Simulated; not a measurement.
# Calculated field gradients at the nuclei for MoS2 under strain

The cell is a COD entry, relaxed with PBE at fixed cell and then changed (z compressed by 1 %, ions relaxed).

```
Mo S
1.0
     1.58150    0.91308    6.06210
    -1.58150    0.91308    6.06210
     0.00000   -1.82616    6.06210
Mo S
1 2
Direct
  0.99999 0.99999 0.99999
  0.24749 0.24749 0.24749
  0.41922 0.41922 0.41922
```

Atoms are numbered from 1 in the order listed; like atoms form one site, named after its first atom.

The numbers come from a DFT calculation (PBE, plane waves and PAW, scalar-relativistic, collinear spin, 420 eV cutoff, Γ-centred 16×16×16 k-points, Fermi–Dirac smearing 0.02 eV). Start moments as typed (μB): 2 on each Mo, none on the rest.

C_Q = eQV_zz/h, which is 24.18 MHz for Q = 1 b and V_zz = 10²¹ V/m²; η = (V_xx − V_yy)/V_zz.

97Mo: I = 5/2, Q = 255.0 mb; ³³S: I = 3/2, Q = -69.40 mb. Q values from Pyykkö, Mol. Phys. 116, 1328 (2018).

```
site  atoms (order as listed)     first shell  V_xx, V_yy, V_zz (10²¹ V/m²)     η  C_Q (MHz)
  Mo                        1   6 S at 2.40 Å             3.71, 3.71, -7.42  0.00      -45.8
  S2                        2  3 Mo at 2.40 Å             2.64, 2.64, -5.28  0.00       8.87
  S3                        3  3 Mo at 2.40 Å             2.54, 2.54, -5.07  0.00       8.51
```

An axis of threefold or higher order runs through Mo, S2 and S3, so V_zz lies along it and η is zero.

Without spin–orbit coupling (the program notes it for Mo) the gradients can shift by some per cent, and by up to a factor of two, as the program warns. The start moments die out, and the run ends without spin.

The relaxation (4 steps) took 4.1 min of wall time (3.7 min of CPU time) and 1.2 GiB at its peak, on 1 thread of Intel Xeon Platinum 8488C (Sapphire Rapids) (x86_64; 16 cores open to the job, memory cap 3.0 GiB, no GPU), a shared host with a load of 0.3 a core.
